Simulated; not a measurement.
SrAs2Ru2:

```
CELL_PARAMETERS angstrom
-2.08740 2.08740 5.70048
2.08740 -2.08740 5.70048
2.08740 2.08740 -5.70048
ATOMIC_POSITIONS crystal
Ru 0.75000 0.25000 0.50000
Ru 0.25000 0.75000 0.50000
Sr 0.00000 0.00000 0.00000
As 0.35678 0.35678 0.00000
As 0.64322 0.64322 0.00000
```

The cell is a database's computed one.

Below is the output of the program for this cell. Logs are shortened: lines on timing, memory, paths and dates and some standing lists are left out, and cuts for length are marked.

```text
Warning: RAYON_NUM_THREADS=2 ignored (pool sized by the plan → 2); use --threads N
basis.fft_grid_basis auto: the FFT boxes are laid along the combinations [[1, 0, 1], [0, 1, 1], [0, 0, 1]] of the cell's own vectors, 4.175, 4.175 and 6.420 Å long. The dense box has 30×30×45 points. Along the cell's own vectors, as sized, it would have 45×45×45, 2.25 times as many. Of the 16 symmetry operations that the crystal satisfies within crystal.symmetry.tolerance (time reversal apart; of a slab, those that keep its plane) the dense box along the cell's own vectors carries 16, and the one as laid loses 12 of those. basis.fft_grid_basis: typed keeps the cell's own vectors: state it where this run's energies or levels are differenced outside the engine with another run's, or held beside a run that keeps those vectors.
Engine: dft, x86_64-unknown-linux-gnu
Pseudopotentials: kind: paw
Pseudopotential: Ru, paw, valence charge 16, recommended cutoff 420 eV (normal), Ru.paw
Pseudopotential: Sr, paw, valence charge 10, recommended cutoff 420 eV (normal), Sr.paw
Pseudopotential: As, paw, valence charge 15, recommended cutoff 420 eV (normal), As.paw
Functional definition: PBE
  parameter kappa = 0.804
  parameter beta = 0.06672455060314922
  exchange = pbe_x(kappa = kappa, mu = beta*pi^2/3)
  correlation = pbe_c(beta = beta)
Crystal: 5 atoms, lattice volume = 99.354 Å³
Basis set: ecut = 420 eV, 1959 PW (Γ), FFT grids on a1+a3, a2+a3, a3, exchange–correlation on 60×60×90 points (8 copies of the dense FFT grid, shifted against one another)
Bands: 44, of which v1, the nominal top of the filled ones, is band 36 counted from 1 (35 counted from 0)
Symmetry: 16 space group operations
Space group: I4/mmm (ITA 139), of the structure as read, at distance tolerance 4.6e-5 Å
k-points: 75 of 729
Non-local potential: Ru, projectors of the file, l = 0: 3, l = 1: 2, l = 2: 2, l = 3: 1
Non-local potential: Sr, projectors of the file, l = 0: 3, l = 1: 2, l = 2: 2
Non-local potential: As, projectors of the file, l = 0: 2, l = 1: 2, l = 2: 3, l = 3: 1
PAW form: soft (Blöchl's): semilocal exchange-correlation on the pseudo side does not see the compensation charge
PAW one-centre angular grid: Ru, 590 points (default); XC on 64 Gauss nodes
PAW one-centre angular grid: Sr, 110 points (default); XC on 64 Gauss nodes
PAW one-centre angular grid: As, 590 points (default); XC on 64 Gauss nodes
Initial density: superposition of atomic densities (neutral atoms: chi_scale 0, normalization atom), corrected by the library's trained network
Initial wavefunctions: pseudopotential atomic-orbital guess
Functional: x = pbe(κ = 0.804, μ = 0.2195149727645171), c = pbe(β = 0.06672455060314922)
SCF iter   1: F=—  HF=-25017.148512 eV  |F-HF|=—  |Δ(HF+E_count)|=         —  Δρ=3.95e-3  dr2=4.12e-2  ethr=1.77e-3  ⟨swp⟩=7.5  Hψ=14050  notcnv=0  defer=15
preconditioner: auto → Kerker (q_TF=auto, 2.586 Å⁻¹)  [metal: Δε(μ)=0.039 eV  Ē_g=9.441 eV  σ=0.050 eV  W_gap=0.19  n_scr=32 (ndim 8)  ℏωp=21.7 eV  f_vac=0.001  D(μ)=1.65/eV (n_scr^D=10)]
SCF iter   2: F=—  HF=-25017.153454 eV  |F-HF|=—  |Δ(HF+E_count)|=   4.94e-3  Δρ=1.89e-3  dr2=4.75e-3  ethr=5.72e-5  ⟨swp⟩=2.0  Hψ=4448  notcnv=0  defer=35
[... 63 lines left out ...]
SCF converged after 7 iterations
Free energy (F): -25017.168292 eV
Harris-Foulkes:  -25017.168292 eV  (|F-HF|=2.18e-11)
Internal energy: -25017.154045 eV  (E = F + TS)
E sigma→0 (E₀):  -25017.161168 eV
Entropy (-TS):   -0.014246 eV (-2.849 meV/atom)
Fermi energy:    13.898211 eV
--- Per-component energies (eV) ---
  E_band       = -803.320922
  E_kinetic    = 1487.788172
  E_local      = -8639.217643  (includes V_loc(G=0)·N_el)
  E_nonlocal   = -446.449120
  E_hartree    = 3811.648453
  E_xc         = -714.365983
  E_vxc        = -801.207599  (∫ρ·V_xc dr)
  E_paw        = -13291.518791  (= ΣΔE_a)
  E_vpaw       = -27.531585  (= ΣTr[D̂ρ^β])
  E_aug_tail   = -0.000360  (compensation charges beyond the density's cutoff)
  E_ewald      = -7225.038773
  E_smearing   = -0.014246  (= −TS)
  E_closure    = 0.000000  (closes the sum)
  Σ components = -25017.168292   (vs F -25017.168292, Δ=0.00e0)
--- Forces (eV/Å), atoms counted from 1 ---
  atom   1  Ru     0.00000000     0.00000000     0.00000000
  atom   2  Ru     0.00000000     0.00000000    -0.00000000
  atom   3  Sr     0.00000000     0.00000000    -0.00000000
  atom   4  As     0.00000000     0.00000000    -0.00037010
  atom   5  As     0.00000000     0.00000000     0.00037010
  max |Σ_I F_I| component: 1.73e-18 eV/Å
--- Stress (GPa, compression-positive) ---
        0.012701      -0.000000      -0.000000
       -0.000000       0.012701       0.000000
        0.000000      -0.000000      -0.027368
  P = ⅓ Tr σ = -0.0007 GPa (-0.007 kbar)
--- Relaxed structure (4 steps of the walk, 4 accepted, 1 SCFs on fresh bases) ---
  F+E_penalty+E_count = -25017.16829155 eV   max|allowed force component| = 3.701e-4 eV/Å   (the final SCF, on the basis selected at the relaxed cell)
  cell:  # Å, volume = 100.4057 Å³
    - [-2.101736783921519, 2.1017367839215195, 5.682527419437384]
    - [2.101736783921519, -2.1017367839215195, 5.682527419437384]
    - [2.101736783921519, 2.1017367839215195, -5.682527419437384]
  atoms:
    - { symbol: Ru, position: [0.75, 0.25, 0.5] }
    - { symbol: Ru, position: [0.25, 0.75, 0.5] }
    - { symbol: Sr, position: [-1.2933247144129595e-19, -1.2933247144129595e-19, -7.712720177458015e-36] }
    - { symbol: As, position: [0.3581903125696292, 0.3581903125696292, -2.848228674790389e-36] }
    - { symbol: As, position: [0.6418096874303706, 0.6418096874303706, 4.7704942082814795e-37] }
```

Problem. What input gives this log?

Solution. Relaxation of cell and atoms with PBE, no spin polarisation. The files as run (others can give the same):

input.yaml
```yaml
crystal:
  lattice:
    - [-2.0874049957, 2.0874049957, 5.7004824007]
    - [2.0874049957, -2.0874049957, 5.7004824007]
    - [2.0874049957, 2.0874049957, -5.7004824007]
  atoms:
    - { symbol: Ru, position: [0.75, 0.25, 0.5] }
    - { symbol: Ru, position: [0.25, 0.75, 0.5] }
    - { symbol: Sr, position: [0.0, 0.0, 0.0] }
    - { symbol: As, position: [0.35677798, 0.35677798, 0.0] }
    - { symbol: As, position: [0.64322202, 0.64322202, 0.0] }
hamiltonian:
  xc: pbe
  pseudopotentials: { kind: paw }
kpoints:
  mp_grid: { grid: [9, 9, 9] }
scf:
  occupations: { method: fermi_dirac, width: 0.05 }
output:
  forces: true
  stress: true
relax:
  f_tol: 0.01
  max_steps: 40
  cell: { stress_tol: 0.05 }
```

Potentials or basis: built-in PAW.
Launch:
```console
$ dft run input.yaml --threads 2 --pin off --max-ram 5632MiB --backend cpu --events-out ev --progress --plain --runs-dir out
```

Caveat: the plane-wave basis is chosen anew once the cell has moved, so the energies of steps on either side of that aren't comparable.

Time and hardware: the PBE cell relaxation behind this (5 atoms in its input) needed 13 s of wall time on 2 threads of AMD EPYC 9R45 (Zen 5), with a peak memory of 0.63 GiB. The host was shared with other jobs. The program was a development build.
